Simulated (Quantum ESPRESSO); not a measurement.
TaSe2 under changes of volume

One of the cells (23.469 Å³/atom); the others are scaled copies at fixed shape and fractional positions:

```
Ta Se
1.0
     3.50985    0.00000    0.00000
    -1.75492    3.03962    0.00000
     0.00000    0.00000    6.59960
Ta Se
1 2
Direct
  0.00000 0.00000 0.00000
  0.33333 0.66667 0.24661
  0.66667 0.33333 0.75339
```

The cell is a database's computed one.

```yaml
Program: Quantum ESPRESSO 7.5
Functional: LDA
Potentials_or_basis: GBRV 1.5 LDA
Cutoff: 762 eV
Density_cutoff: 6095 eV
k_mesh: 9 × 9 × 4
Occupations: fermi-dirac, width 0.05 eV
Spin: no spin polarisation
```

```tsv
volume (Å³/atom)	energy over the lowest point (meV/atom)	pressure (GPa)
22.061	?	?
22.531	0.00	-0.8
23.000	5.61	-3.0
23.469	17.25	-4.9
23.939	34.33	-6.7
24.408	56.27	-8.3
24.878	82.57	-9.7
```

What does the run at 22.061 Å³/atom give?

Energy over the lowest point 1.17 meV/atom; pressure 1.6 GPa.

Worked out: A Birch-Murnaghan fit of order 3 (a polynomial in V^(-2/3)) to the other rows has its minimum at 22.37 Å³/atom, just outside them, with B0 = V·E''(V) = 114 GPa and B' = 4.3 at fixed shape and positions, which overstates the stiffness. It gives 1.15 meV/atom at 22.061 Å³/atom, against the run's 1.17, and -dE/dV = 1.6 GPa, against 1.6.

Energies are extrapolated to zero smearing.

Cost: 7 timed runs behind this (LDA single point; inputs of 3 atoms) took 33 to 45 s of wall time each (median 36 s), on 2 MPI ranks of Intel Xeon Platinum 8488C (Sapphire Rapids). Launch command: `OMP_NUM_THREADS=1 mpirun -n 2 pw.x -nk 2 -in pw.in > pw.out`. The hosts were shared, so the times are rough.
